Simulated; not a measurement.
Runs of the program on Ta. Symmetry: P6_3/mmc, No. 194, hexagonal system. The conventional cell has a = 2.900 Å, b = 2.900 Å, c = 5.166 Å, α = 90.00°, β = 90.00°, γ = 120.00°. Ta (site symmetry -6m2) is surrounded by 12 Ta at 2.90 to 3.08 Å. This isn't the form of Ta at room conditions, which is bcc.

| task | level | spin | cell | k mesh | points for each segment of the path | gap on the mesh (eV) | pressure (GPa) | relaxed volume (Å³/atom) |
| --- | --- | --- | --- | --- | --- | --- | --- | --- |
| band structure | revPBE | off | as given | 11 × 11 × 5 | 14 | none | (b) | - |
| relaxation of cell and atoms | PBEsol+D4 | off | relaxed | 11 × 11 × 5 | - | none | 0.0 | 17.97 |
| relaxation of cell and atoms | RPBE+D4 | off | relaxed | 11 × 11 × 5 | - | none | 0.0 | 18.62 |
| relaxation of cell and atoms | RPBE | off | relaxed | 11 × 11 × 5 | - | none | 0.0 | 19.05 |
| band structure | PBEsol | SOC, no magnetisation | as given | 8 × 8 × 4 | 14 | none | -7.3 | - |
| relaxation of cell and atoms | BLYP+D3(BJ) | off | relaxed | 11 × 11 × 5 | - | none | 0.0 | (a) |
| band structure | RPBE | off | as given | 11 × 11 × 5 | 14 | none | 2.3 | - |
| relaxation of cell and atoms | revPBE+D3(BJ) | off | relaxed | 11 × 11 × 5 | - | none | 0.0 | (c) |
| relaxation of cell and atoms | RPBE+D3(BJ) | off | relaxed | 11 × 11 × 5 | - | none | 0.0 | 15.51 |
| relaxation of cell and atoms | revPBE+D4 | off | relaxed | 11 × 11 × 5 | - | none | 0.0 | 18.61 |

Alike in all rows: potentials or basis built-in PAW; cutoff (eV) 420; smearing fermi-dirac 0.05 eV.

Question: Fill in the values left out.

Answer: (a) 17.94; (b) 1.4; (c) 17.98.

Caveats: the PAW data sets come from PBE, with cores solved anew for the run's functional, which leaves a small shift of forces and pressure; the plane-wave basis is chosen anew once the cell has moved, so the energies of steps on either side of that aren't comparable (some runs); pairwise dispersion overbinds metals, which lowers pressure and volume (some runs); spin-orbit coupling is left out, which moves the levels of the heavy elements (some runs); the volume moved by over 15 % (some runs).

A k mesh can miss the band edges, and rows without SOC leave out spin-orbit coupling on Ta.

A gap of «none» marks a metal or a gap under the smearing width.

Cost: 10 timed runs behind this (inputs of 2 atoms) needed 4.9 to 32 s of wall time each (median 13 s), on 2 threads of Intel Xeon at 2.5 GHz (Skylake/Cascade Lake). Among them: revPBE band structure, 4.9 s; revPBE+D4 cell relaxation, 9.9 s; revPBE+D3(BJ) cell relaxation, 12 s; RPBE cell relaxation, 13 s; PBEsol+D4 cell relaxation, 16 s; PBEsol band structure with spin-orbit coupling, 32 s. Launch command: `dft run input.yaml --threads 2 --pin off --max-ram 5632MiB --backend cpu --events-out ev --progress --plain --runs-dir out`. Each time covers all that its run computed. The hosts were shared with other jobs. The program was a development build.
